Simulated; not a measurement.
Runs of the program on SnAu (Yuanjiangite). It takes space group P6_3/mmc (No. 194, hexagonal). The conventional cell has a = 4.314 Å, b = 4.314 Å, c = 5.512 Å, α = 90.00°, β = 90.00°, γ = 120.00°. Around Au (site symmetry -3m) lie 2 Au at 2.76 Å and 6 Sn at 2.85 Å. Around Sn (site symmetry -6m2) lie 6 Au at 2.85 Å.

```csv
task,level,cell,k mesh,points for each segment of the path,mesh quality,gap on the mesh (eV),pressure (GPa),relaxed volume (Å³/atom)
relaxation of cell and atoms,LDA,relaxed,7 × 7 × 5,-,not flagged,-,0.0,(a)
band structure,LDA,as given,7 × 7 × 5,14,not flagged,none,-0.9,-
band structure,HSEsol,as given,4 × 4 × 3,4,coarse,none,0.5,-
relaxation of cell and atoms,PBEsol,relaxed,7 × 7 × 5,-,not flagged,none,0.0,(b)
band structure,PBEsol,as given,7 × 7 × 5,14,not flagged,none,1.5,-
```

Alike in all rows: potentials or basis built-in PAW; no spin polarisation; cutoff (eV) 420; smearing fermi-dirac 0.05 eV.

Question: Estimate the missing entries.

Answer: (a) 21.96; (b) 22.58.

Caveats: some runs use coarse meshes; the PAW data sets come from PBE, with cores solved anew for the run's functional, which leaves a small shift of forces and pressure; spin-orbit coupling is left out, which moves the levels of the heavy elements (some runs); the plane-wave basis is chosen anew once the cell has moved, so the energies of steps on either side of that aren't comparable (some runs); the thresholds are loose for stress (some runs).

A k mesh can miss the band edges, and the runs leave out spin-orbit coupling on Au, Sn.

A gap of «none» marks a metal or a gap under the smearing width.

Runs at the PBE level aren't shown here.

Wall time of the runs with 4 atoms in the input: LDA band structure, 5.6 s; PBEsol band structure, 8 s; LDA cell relaxation, 8.5 s; PBEsol cell relaxation, 11 s; HSEsol band structure, 4 min. They ran on 2 threads of Intel Xeon Platinum 8488C (Sapphire Rapids). Launch command: `dft run input.yaml --threads 2 --pin off --max-ram 5632MiB --backend cpu --events-out ev --progress --plain --runs-dir out`. Each time covers all that its run computed. The hosts were shared, so the times are rough. The program was a development build.
